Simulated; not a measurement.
Working through an SCF with error handling of F, space group C2/m

Program: the program's Python interface.

Interactive session:
```pycon
>>> import dft as az
>>> crystal = (
...     az.Lattice.of([2.75, -1.64, 0.0], [2.75, 1.64, 0.0], [-1.53601, 0.0, 7.12002])
...     .atom("F", [0.0504, 0.0504, 0.0996])
...     .atom("F", [0.9496, 0.9496, 0.9004])
...     .atom("F", [0.505, 0.505, 0.6])
...     .atom("F", [0.495, 0.495, 0.4])
... )
>>> model = (
...     crystal.calculation()
...     .scf(max_iterations=80)
...     .functional("pbe")
...     .basis(16 * az.Ha)
...     .occupations(az.OccupationsMethod.FIXED)
...     .kpoints(6, 6, 3, center="monkhorst-pack")
...     .mixing("anderson", beta=0.5)
...     .eigensolver("davidson", full_accuracy=True)
... )
>>> token = az.CancelToken()
>>> def watch(event):
...     if event["event"] == "scf_iter":
...         row = event["data"]
...         print(f"iteration {row['iter']:2d}  Harris-Foulkes {row['harris_foulkes_ev']:.5f} eV  residual {row['dr2_ev']:.2e} eV")
...         if row["dr2_ev"] < 1e-4:
...             token.cancel()
...
>>> try:
...     model.session().plan().execute(on_event=watch, cancel=token)
...     print("finished before the stop was seen")
... except az.CancelledError:
...     print("stopped by the token")
...
iteration  1  Harris-Foulkes -3222.41018 eV  residual 1.44e-03 eV
iteration  2  Harris-Foulkes -3222.41182 eV  residual 1.82e-04 eV
iteration  3  Harris-Foulkes -3222.41256 eV  residual 2.31e-05 eV
stopped by the token
```

These settings explore the input space; cutoff and mesh may be short of convergence. No spin polarisation was allowed. This isn't the structure that F takes at ambient conditions. Wall time of the script: 3.2 s on 1 thread of Arm Neoverse V2, on a shared host, peak memory 0.31 GiB.

(Lines on the test bed's own set-up are left out of the output.)
